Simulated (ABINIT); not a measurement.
# P2W (Cmc2_1) in ABINIT: equation of state

How stiff is P2W in PBEsol, and what volume does it want? The cell is scaled to several volumes.

Everything below comes from runs of ABINIT 10.8.3 (patched build). Logs are shortened: lines on timing, memory, paths and dates and some standing lists are left out, and cuts for length are marked. The log counts tension as positive stress, the text compression.

## Step 1: The structure

It takes space group Cmc2_1 (No. 36, orthorhombic). The conventional cell has a = 3.165 Å, b = 11.160 Å, c = 4.973 Å, α = 90.00°, β = 90.00°, γ = 90.00°. Around W (site symmetry m) lie 7 P at 2.48 to 2.49 Å. P (site symmetry m) is surrounded by 1 P at 2.15 Å. Around P (site symmetry m) lie 1 P at 2.15 Å.

## Step 2: Equation of state, PBEsol

The input, run.abi:

```
# Datasets: one volume each
ndtset 7
scalecart1 3*0.9795861087
scalecart2 3*0.9864848297
scalecart3 3*0.9932883884
scalecart4 3*1.0000000000
scalecart5 3*1.0066227096
scalecart6 3*1.0131594038
scalecart7 3*1.0196128224

# Pseudopotentials
pp_dirpath "./"
pseudos "W.GGA_PBE-JTH.xml, P.GGA_PBE-JTH.xml"

# Structure
acell 3*1.0 Angstrom
rprim
     1.5824500000    -5.5799500000     0.0000000000
     1.5824500000     5.5799500000     0.0000000000
     0.0000000000     0.0000000000     4.9732000000
ntypat 2
znucl 74 15
natom 6
typat 1 1 2 2 2 2
xred
     0.0931400000     0.9068600000     0.5000000000
     0.9068600000     0.0931400000     0.0000000000
     0.2980000000     0.7020000000     0.3003000000
     0.7020000000     0.2980000000     0.8003000000
     0.4299000000     0.5701000000     0.6167000000
     0.5701000000     0.4299000000     0.1167000000
chkprim 0
chksymtnons 0
tolsym 1.0e-6

# Plane-wave basis
ecut 20.0
pawecutdg 40.0
pawxcdev 0

# k points
kptopt 1
ngkpt 9 9 6
nshiftk 1
shiftk 0.0 0.0 0.0

# Exchange and correlation
ixc -116133

# Bands and occupations
nband 29
occopt 3
tsmear 0.05 eV

# SCF cycle
nstep 100
tolvrs 1.0e-9

# Output
iomode 3
prtwf 0
prtden 0
prteig 0
prtebands 0
```

Potentials or basis: JTH PAW PBE v2.0.

Started as:

```sh
$ mpirun --bind-to none -np 4 abinit run.abi > log 2>&1
```

run.abo:

```text
.Version 10.8.3 of ABINIT
 DATASET    1 : space group Cm c 2_1 (# 36); Bravais oC (1-face-center ortho.)
================================================================================
 Values of the parameters that define the memory need for DATASET  1.
     intxc =       0    ionmov =       0      iscf =      17    lmnmax =      18
     lnmax =       6     mgfft =      45  mpssoang =       3    mqgrid =    3001
     natom =       6  nloc_mem =       2    nspden =       1   nspinor =       1
    nsppol =       1      nsym =       4    n1xccc =       1    ntypat =       2
    occopt =       3   xclevel =       2
       mpw =        2402          nfft =       81000          nkpt =         100
Pmy_natom=         2
 PAW method is used; the additional fine FFT grid is defined by:
   mgfftf=        64    nfftf =    221184
================================================================================
================================================================================
[... 77 lines left out ...]
================================================================================
 Values of the parameters that define the memory need for DATASET  7.
     intxc =       0    ionmov =       0      iscf =      17    lmnmax =      18
     lnmax =       6     mgfft =      48  mpssoang =       3    mqgrid =    3001
     natom =       6  nloc_mem =       2    nspden =       1   nspinor =       1
    nsppol =       1      nsym =       4    n1xccc =       1    ntypat =       2
    occopt =       3   xclevel =       2
       mpw =        2704          nfft =       92160          nkpt =         100
Pmy_natom=         2
 PAW method is used; the additional fine FFT grid is defined by:
   mgfftf=        64    nfftf =    245760
================================================================================
================================================================================

--------------------------------------------------------------------------------
------------- Echo of variables that govern the present computation ------------
--------------------------------------------------------------------------------
 -outvars: echo values of preprocessed input variables --------
            acell      1.8897261259E+00  1.8897261259E+00  1.8897261259E+00 Bohr
              amu      1.83850000E+02  3.09737620E+01
          chkprim           0
      chksymtnons           0
             ecut      2.00000000E+01 Hartree
                       outvar_i_n : Printing only first  50 k-points.
              ixc     -116133
           jdtset        1    2    3    4    5    6    7
                       outvar_i_n : Printing only first  50 k-points.
         kptrlatt        9    0    0      0    9    0      0    0    6
          kptrlen1     5.27283264E+01
          kptrlen2     5.30996649E+01
          kptrlen3     5.34658810E+01
          kptrlen4     5.38271479E+01
          kptrlen5     5.41836295E+01
          kptrlen6     5.45354811E+01
          kptrlen7     5.48828502E+01
            natom           6
            nband          29
           ndtset           7
            ngfft1         45      45      40
            ngfft2         45      45      40
            ngfft3         45      45      40
            ngfft4         48      48      40
            ngfft5         48      48      40
            ngfft6         48      48      40
            ngfft7         48      48      40
          ngfftdg1         64      64      54
          ngfftdg2         64      64      54
          ngfftdg3         64      64      54
          ngfftdg4         64      64      54
          ngfftdg5         64      64      54
          ngfftdg6         64      64      60
          ngfftdg7         64      64      60
             nkpt         100
            nstep         100
             nsym           4
           ntypat           2
                       prtocc : prtvol=0, do not print more k-points.
           occopt           3
        pawecutdg      4.00000000E+01 Hartree
         pawxcdev           0
           prtden           0
        prtebands           0
           prteig           0
            prtwf           0
            rprim1     1.5501460377E+00 -5.4660415072E+00  0.0000000000E+00
                       1.5501460377E+00  5.4660415072E+00  0.0000000000E+00
                       0.0000000000E+00  0.0000000000E+00  4.8716776358E+00
            rprim2     1.5610629188E+00 -5.5045360255E+00  0.0000000000E+00
                       1.5610629188E+00  5.5045360255E+00  0.0000000000E+00
                       0.0000000000E+00  0.0000000000E+00  4.9059863551E+00
            rprim3     1.5718292102E+00 -5.5424995429E+00  0.0000000000E+00
                       1.5718292102E+00  5.5424995429E+00  0.0000000000E+00
                       0.0000000000E+00  0.0000000000E+00  4.9398218132E+00
            rprim4     1.5824500000E+00 -5.5799500000E+00  0.0000000000E+00
                       1.5824500000E+00  5.5799500000E+00  0.0000000000E+00
                       0.0000000000E+00  0.0000000000E+00  4.9732000000E+00
            rprim5     1.5929301068E+00 -5.6169043884E+00  0.0000000000E+00
                       1.5929301068E+00  5.6169043884E+00  0.0000000000E+00
                       0.0000000000E+00  0.0000000000E+00  5.0061360594E+00
            rprim6     1.6032740985E+00 -5.6533788152E+00  0.0000000000E+00
                       1.6032740985E+00  5.6533788152E+00  0.0000000000E+00
                       0.0000000000E+00  0.0000000000E+00  5.0386443470E+00
            rprim7     1.6134863108E+00 -5.6893885684E+00  0.0000000000E+00
                       1.6134863108E+00  5.6893885684E+00  0.0000000000E+00
                       0.0000000000E+00  0.0000000000E+00  5.0707384884E+00
          spgroup          36
           tolsym      1.00000000E-06
           tolvrs      1.00000000E-09
           tsmear      1.83746611E-03 Hartree
            typat      1  1  2  2  2  2
           useylm           1
                       outvars : Printing only first  50 k-points.
           xangst1     1.5501460377E+00  4.4478272953E+00  2.4358388179E+00
                       1.5501460377E+00 -4.4478272953E+00  0.0000000000E+00
                       1.5501460377E+00  2.2082807689E+00  1.4629647940E+00
                       1.5501460377E+00 -2.2082807689E+00  3.8988036119E+00
                       1.5501460377E+00  7.6633901932E-01  3.0043635980E+00
                       1.5501460377E+00 -7.6633901932E-01  5.6852478010E-01
           xangst2     1.5610629188E+00  4.4791510547E+00  2.4529931775E+00
                       1.5610629188E+00 -4.4791510547E+00  0.0000000000E+00
                       1.5610629188E+00  2.2238325543E+00  1.4732677024E+00
                       1.5610629188E+00 -2.2238325543E+00  3.9262608800E+00
                       1.5610629188E+00  7.7173595077E-01  3.0255217852E+00
                       1.5610629188E+00 -7.7173595077E-01  5.7252860764E-01
           xangst3     1.5718292102E+00  4.5100427280E+00  2.4699109066E+00
                       1.5718292102E+00 -4.5100427280E+00  0.0000000000E+00
                       1.5718292102E+00  2.2391698153E+00  1.4834284905E+00
                       1.5718292102E+00 -2.2391698153E+00  3.9533393971E+00
                       1.5718292102E+00  7.7705843591E-01  3.0463881122E+00
[... 52 lines left out ...]
                       3.0102016396E+00 -4.2882220317E+00  7.5710189488E+00
                       3.0102016396E+00  1.4881404179E+00  5.8341214366E+00
                       3.0102016396E+00 -1.4881404179E+00  1.1040083860E+00
            xcart6     3.0297489510E+00  8.6932455100E+00  4.7608289308E+00
                       3.0297489510E+00 -8.6932455100E+00  0.0000000000E+00
                       3.0297489510E+00  4.3160684093E+00  2.8593538559E+00
                       3.0297489510E+00 -4.3160684093E+00  7.6201827867E+00
                       3.0297489510E+00  1.4978039381E+00  5.8720064033E+00
                       3.0297489510E+00 -1.4978039381E+00  1.1111774725E+00
            xcart7     3.0490472353E+00  8.7486179934E+00  4.7911534995E+00
                       3.0490472353E+00 -8.7486179934E+00  0.0000000000E+00
                       3.0490472353E+00  4.3435600321E+00  2.8775667918E+00
                       3.0490472353E+00 -4.3435600321E+00  7.6687202914E+00
                       3.0490472353E+00  1.5073443478E+00  5.9094087263E+00
                       3.0490472353E+00 -1.5073443478E+00  1.1182552268E+00
             xred      9.3140000000E-02  9.0686000000E-01  5.0000000000E-01
                       9.0686000000E-01  9.3140000000E-02  0.0000000000E+00
                       2.9800000000E-01  7.0200000000E-01  3.0030000000E-01
                       7.0200000000E-01  2.9800000000E-01  8.0030000000E-01
                       4.2990000000E-01  5.7010000000E-01  6.1670000000E-01
                       5.7010000000E-01  4.2990000000E-01  1.1670000000E-01
            znucl       74.00000   15.00000

================================================================================

 chkinp: Checking input parameters for consistency, jdtset=   1.

 chkinp: Checking input parameters for consistency, jdtset=   2.
[... 36 lines left out ...]
 getcut: wavevector=  0.0000  0.0000  0.0000  ngfft=  64  64  54
         ecut(hartree)=     40.000   => boxcut(ratio)=   2.06026

--- Pseudopotential description ------------------------------------------------
- pspini: atom type   1  psp file is ./W.GGA_PBE-JTH.xml
 Pseudopotential format is: paw10
 basis_size (lnmax)=  6 (lmn_size= 18), orbitals=   0   0   1   1   2   2
 Spheres core radius: rc_sph= 2.41188978
 Shapefunction is BESSEL type: shapef(r,l)=aa(1,l)*jl(q(1,l)*r)+aa(2,l)*jl(q(2,l)*r)
 Radius for shape functions =  2.10354610
 Compensation charge density is not taken into account in XC energy/potential

- pspini: atom type   2  psp file is ./P.GGA_PBE-JTH.xml
 Pseudopotential format is: paw10
 basis_size (lnmax)=  4 (lmn_size=  8), orbitals=   0   0   1   1
 Spheres core radius: rc_sph= 1.60765221
 Shapefunction is SIN type: shapef(r)=[sin(pi*r/rshp)/(pi*r/rshp)]**2
 Radius for shape functions =  1.60765221
 Compensation charge density is not taken into account in XC energy/potential

   4.60425164E+03                                ecore*ucvol(ha*bohr**3)
--------------------------------------------------------------------------------

================================================================================

--- !BeginCycle
iteration_state: {dtset: 1, }
solver: {iscf: 17, nstep: 100, nline: 4, wfoptalg: 10, }
tolerances: {tolvrs: 1.00E-09, }
...
[... 1458 lines left out ...]
-Cartesian components of stress tensor (GPa)         [Pressure= -1.2619E+01 GPa]
- sigma(1 1)=  1.20453455E+01  sigma(3 2)=  0.00000000E+00
- sigma(2 2)=  1.32642365E+01  sigma(3 1)=  0.00000000E+00
- sigma(3 3)=  1.25489133E+01  sigma(2 1)=  0.00000000E+00

== END DATASET(S) ==============================================================
================================================================================

 -outvars: echo values of variables after computation  --------
            acell      1.8897261259E+00  1.8897261259E+00  1.8897261259E+00 Bohr
           etotal1    -1.6491989531E+02
           etotal2    -1.6492425876E+02
           etotal3    -1.6492649050E+02
           etotal4    -1.6492681232E+02
           etotal5    -1.6492541440E+02
           etotal6    -1.6492248515E+02
           etotal7    -1.6491817026E+02
            fcart1    -1.2706540233E-19 -3.1387325155E-04  2.8414005109E-04
                      -7.0330220997E-20  3.1387325155E-04  2.8414005109E-04
                      -9.7225330190E-19  1.1346333191E-02 -2.8252173357E-03
                       7.7485767858E-19 -1.1346333191E-02 -2.8252173357E-03
                       8.9371388431E-19  2.3424107690E-03  2.5410772846E-03
                      -4.9892263766E-19 -2.3424107690E-03  2.5410772846E-03
            fcart2     5.5464344047E-19 -4.0641928016E-04  7.7405318998E-05
                       3.7397760596E-19  4.0641928016E-04  7.7405318998E-05
                      -2.5635981939E-18  8.3999479189E-03 -2.6763653576E-03
                       9.2319653555E-19 -8.3999479189E-03 -2.6763653576E-03
[... 94 lines left out ...]
                       1.5929301068E+00 -2.2692293729E+00  4.0064106883E+00
                       1.5929301068E+00  7.8748999526E-01  3.0872841078E+00
                       1.5929301068E+00 -7.8748999526E-01  5.8421607813E-01
           xangst6     1.6032740985E+00  4.6002674095E+00  2.5193221735E+00
                       1.6032740985E+00 -4.6002674095E+00  0.0000000000E+00
                       1.6032740985E+00  2.2839650414E+00  1.5131048974E+00
                       1.6032740985E+00 -2.2839650414E+00  4.0324270709E+00
                       1.6032740985E+00  7.9260370990E-01  3.1073319688E+00
                       1.6032740985E+00 -7.9260370990E-01  5.8800979529E-01
           xangst7     1.6134863108E+00  4.6295692658E+00  2.5353692442E+00
                       1.6134863108E+00 -4.6295692658E+00  0.0000000000E+00
                       1.6134863108E+00  2.2985129816E+00  1.5227427681E+00
                       1.6134863108E+00 -2.2985129816E+00  4.0581120122E+00
                       1.6134863108E+00  7.9765227728E-01  3.1271244258E+00
                       1.6134863108E+00 -7.9765227728E-01  5.9175518159E-01
             xred      9.3140000000E-02  9.0686000000E-01  5.0000000000E-01
                       9.0686000000E-01  9.3140000000E-02  0.0000000000E+00
                       2.9800000000E-01  7.0200000000E-01  3.0030000000E-01
                       7.0200000000E-01  2.9800000000E-01  8.0030000000E-01
                       4.2990000000E-01  5.7010000000E-01  6.1670000000E-01
                       5.7010000000E-01  4.2990000000E-01  1.1670000000E-01
 Calculation completed.
```

It took 35 min on 4 MPI ranks of Intel Xeon at 2.50GHz (Skylake/Cascade Lake), shared host; peak memory 0.96 GiB.

What came out:

```
Equilibrium volume                        : 14.54 Å³/atom
Bulk modulus at fixed shape and positions : 219 GPa
Pressure derivative of the bulk modulus   : 4.4
```

Energy against volume, from the lowest point:
```
volume (Å³/atom)  energy (meV/atom)
          13.760              31.37
          14.052              11.58
          14.345               1.46
          14.638               0.00
          14.931               6.34
          15.223              19.62
          15.516              39.19
```

Caveat: pressures at fixed basis lie under the slope of the energies; the cell was scaled at fixed shape and fractional positions, which overstates the stiffness of a crystal with free parameters, most of all of layers and chains; the PAW data sets were made with another functional, which shifts forces and pressure a little.
